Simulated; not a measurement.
SrMn2As2:

```
Sr As Mn
1.0
     4.07631    0.00000    0.00000
    -2.03815    3.53019    0.00000
     0.00000    0.00000    7.35147
Sr As Mn
1 2 2
Direct
  0.00000 0.00000 0.00000
  0.33333 0.66667 0.28204
  0.66667 0.33333 0.71796
  0.33333 0.66667 0.61232
  0.66667 0.33333 0.38768
```

The cell is a database's computed one.

```yaml
Program: an electronic-structure code
Task: relaxation of cell and atoms
Functional: PBEsol
Dispersion: D4
Potentials_or_basis: built-in PAW
Cutoff: "420 eV (not typed: the program's choice for these potentials)"
k_mesh: 8 × 8 × 4
Occupations: fermi-dirac, width 0.05 eV
Spin: collinear spin, ferromagnetic start
Starting_moments: "[0.0, 0.0, 0.0, 4.0, 4.0] μB"
```

At the start: volume 21.16 Å³/atom.

**Question.** Where does the relaxation end?

**Answer.** It ends after 7 steps and the volume is 19.11 Å³/atom (-9.7 %); space group P-3m1 (No. 164, to 0.05 Å); moment 4.49 μB per cell.

Step by step:
```csv
step,energy change (eV),largest force (eV/Å),volume (Å³)
1,0.0000,0.3162,105.79
2,-0.1752,0.5365,97.34
3,-0.2038,0.3316,94.84
4,-0.2130,0.0434,95.80
5,-0.2134,0.0201,95.65
6,-0.2135,0.0032,95.53
7,-0.2123,0.0031,95.53
```

Final structure:
```
Sr As Mn
1.0
     3.91001    0.00000    0.00000
    -1.95501    3.38617    0.00000
     0.00000    0.00000    7.21507
Sr As Mn
1 2 2
Direct
  0.00000 0.00000 0.00000
  0.33333 0.66667 0.28302
  0.66667 0.33333 0.71698
  0.33333 0.66667 0.60867
  0.66667 0.33333 0.39133
```

Caveat: the plane-wave basis is chosen anew once the cell has moved, so the energies of steps on either side of that aren't comparable; only a ferromagnetic start was run, and an antiferromagnetic order may lie lower in energy; the PAW data sets come from PBE, with cores solved anew for the run's functional, which leaves a small shift of forces and pressure.

Timing: the PBEsol+D4 cell relaxation behind this (5 atoms in its input) took 48 s (wall time) on 2 threads of Intel Xeon 6975P-C (Granite Rapids), with a peak memory of 0.65 GiB. Command: `dft run input.yaml --threads 2 --pin off --max-ram 5632MiB --backend cpu --events-out ev --progress --plain --runs-dir out`. The host was shared, and the program was a development build.
